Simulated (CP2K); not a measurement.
Runs of CP2K 2026.2 on SnAs. It takes space group Fm-3m (No. 225, cubic). Conventional cell: a = 5.681 Å, b = 5.681 Å, c = 5.681 Å, α = 90.00°, β = 90.00°, γ = 90.00°. Sn (site symmetry m-3m) is surrounded by 6 As at 2.84 Å. As (site symmetry m-3m) has 6 Sn at 2.84 Å as nearest neighbours. 

```tsv
level	potentials or basis	smearing	EPS_DEFAULT	NGRIDS	points a segment of the path (NPOINTS)	bands added on the path	CUTOFF of the grids	gap on the mesh (eV)	pressure (GPa)
r2SCAN	POTENTIAL_UZH Sn GTH-SCAN-q4, As GTH-SCAN-q5; TZVP-MOLOPT-SCAN-GTH basis	fermi-dirac 0.0259 eV	1.0E-10	5	6	2	675 Ry	none	(a)
PBEsol	POTENTIAL_UZH Sn GTH-PBE-q4, As GTH-PBE-q5; TZVP-MOLOPT-PBE-GTH basis	fermi-dirac 0.05 eV	1.0E-9	5	6	6	450 Ry	none	5.0
LDA	GTH_POTENTIALS Sn GTH-PADE-q4, As GTH-PADE-q5; TZVP-MOLOPT-PBE-GTH basis	fermi-dirac 0.05 eV	1.0E-10	4	8	2	450 Ry	none	-0.7
TB-mBJ	POTENTIAL_UZH Sn GTH-PBE-q4, As GTH-PBE-q5; TZVP-MOLOPT-PBE-GTH basis	fermi-dirac 0.05 eV	1.0E-9	5	10	6	675 Ry	none	-
```

Alike in all rows: task band structure; no spin polarisation; cell as given; k mesh 8 × 8 × 8.

Fill in the values left out.

(a) -1.1.

Caveats: spin-orbit coupling is left out, which moves the levels of the heavy elements; the basis of atomic orbitals isn't converged, which shifts pressures, moduli and gaps; the potentials were made for another functional, which shifts forces and pressure (some runs); this is a model potential without an energy functional, so only levels have meaning (some runs).

A k mesh can miss the band edges, and the runs leave out spin-orbit coupling on As, Sn.

A gap of «none» marks a metal or a gap under the smearing width.

Runs at the PBE level aren't shown here.

Wall times with 2 atoms in the input: PBEsol band structure, 8.9 s; LDA band structure, 11 s; r2SCAN band structure, 23 s; TB-mBJ band structure, 32 s. They ran on 2 threads of Arm Neoverse V2. Launch command: `OMP_NUM_THREADS=2 cp2k.psmp -i snas_bands.inp -o snas_bands.out`. Each time covers all that its run computed. The hosts were shared with other jobs, which can slow a run.
